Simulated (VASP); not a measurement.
Wanted: the native input for a VASP 6.6.1 run.

* Task: single point
* Functional: PBE
* Potentials or basis: VASP PAW PBE potentials, release 64 (Ca_sv, P)
* Cutoff: 520 eV
* k mesh: 3 × 3 × 4
* Occupations: gaussian, width 0.1 eV
* Spin: no spin polarisation
* Dipole correction: no
* Further INCAR settings: ALGO = Fast; EDIFF = 1e-06; NBANDS = 57

The structure of CaP lies in POSCAR:

```
CaP
1.0
    7.6536130900      0.0000000000      0.0000000000
   -3.8268065500      6.6282234200      0.0000000000
    0.0000000000      0.0000000000      5.7214841800
Ca P
6 6
Direct
    0.0000000000      0.6425983300      0.5000000000
    0.3574017000      0.3574017000      0.5000000000
    0.6425983300      0.0000000000      0.5000000000
    0.0000000000      0.3082209800      0.0000000000
    0.6917790200      0.6917790200      0.0000000000
    0.3082209800      0.0000000000      0.0000000000
    0.6666666900      0.3333333400      0.2004471600
    0.6666666900      0.3333333400      0.7995528600
    0.3333333400      0.6666666900      0.7995528600
    0.3333333400      0.6666666900      0.2004471600
    0.0000000000      0.0000000000      0.6953120800
    0.0000000000      0.0000000000      0.3046879200
```

The cell comes from a database or a generator and needn't be the stable form of this composition.

The input as run:

INCAR

```
ALGO = Fast ; EDIFF = 1E-6
ENCUT = 520 ; GGA = PE
ISIF = 2 ; ISMEAR = 0
LASPH = T ; LCHARG = F
LREAL = F ; LWAVE = F
NBANDS = 57 ; NELM = 100
PREC = Accurate ; SIGMA = 0.1
```

KPOINTS

```
k-points
0
Gamma
  3 3 4
```

Potentials or basis: VASP PAW PBE potentials, release 64 (Ca_sv, P).

Command:

```sh
$ cat potpaw_PBE.64/Ca_sv/POTCAR potpaw_PBE.64/P/POTCAR > POTCAR
$ mpirun -np 1 vasp_std > vasp.out
```

Results of the run:

- Pressure: 0.2 GPa
- Largest force: 0.122 eV/Å
- Band gap on the k mesh: 0.36 eV, indirect (least direct gap 1.09 eV)

Caveat: an odd mesh through Γ misses points on the zone boundary, where band edges often lie.

It took 6.1 min on 1 thread of Intel(R) Xeon(R) Platinum 8375C CPU @ 2.90GHz (Ice Lake), on a shared host, peak memory 0.46 GiB.
